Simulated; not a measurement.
PbIF: pressure against volume

PbIF, P4/nmm, a = 4.218 Å, c = 8.914 Å. The structure is a COD entry; whether it is the stable form wasn't checked. The program: PBE+D3(BJ), PAW, 420 eV, Γ-centred 6×6×4 mesh on 6 atoms, Gaussian smearing 0.02 eV; no spin polarisation. Shape and atoms are relaxed at each volume; pressure is positive in compression.

```
V (Å³/atom) P (GPa)
     23.265        ?
     24.058     2.68
     24.851     1.64
     25.644     0.81
     26.437    -0.02
     27.230    -0.53
     28.023    -0.94
     29.081    -1.14
```

Q: Take V0 = 26.437 Å³/atom, count pressures from its P0 = -0.02 GPa, fit the third-order Birch–Murnaghan form to the other rows, and predict the missing pressure.

A: With the Eulerian strain f = ½[(V0/V)^(2/3) − 1] and y = (P − P0)/[3f(1 + 2f)^(5/2)], the form is the line y = B0 + 1.5 B0 (B0′ − 4) f. Rows (f, y): 0.03244, 23.71; 0.02105, 23.71; 0.01026, 25.63; -0.00976, 18.30; -0.01905, 17.74; -0.03078, 14.22. Means f = 0.0006933, y = 20.552; Σ(Δf)² = 0.003003, ΣΔfΔy = 0.4915; the slope is their ratio. y = 20.44 + 163.6 f GPa, so B0 = 20.4 GPa and B0′ = 4 + 2 × (163.6)/(3 × 20.44) = 9.34. At V = 23.265, f = 0.04447, y = 27.715 and P = 4.56 GPa. The run gave 4.20 GPa, so the fit is 0.36 GPa too high, 6.7 % of the span of the series, against an rms of 0.11 GPa on the fitted rows. The row lies outside the fitted range. A fourth-order term fitted to the same rows gives P = 3.76 GPa at this row's volume (the line 4.56, the run 4.20), no gain. A B0′ outside 2 to 8 is unusual except in layered or molecular crystals, and here it hangs on few rows.

In 1 of the 8 runs an atom lies near a switch of its D3 coefficient C6 between reference coordination numbers, so the dispersion energy changes steeply there and can bend the curve. Spin–orbit coupling is left out, which can shift energies with elements as heavy as these.

Wall-clock times with 6 atoms in the input, where recorded: PBE+D3(BJ) fixed-volume relaxation (7 runs), 58 to 91 s each; PBE+D3(BJ) cell relaxation, 76 s. They ran on one thread of Arm Neoverse V2. Launch command: `dft run input.yaml --threads 1 --pin off --max-ram 2560MiB --backend cpu --events-out ev --progress --plain --runs-dir out`. Each time covers all that its run computed. The hosts were shared, so the times are rough. The program was a development build.
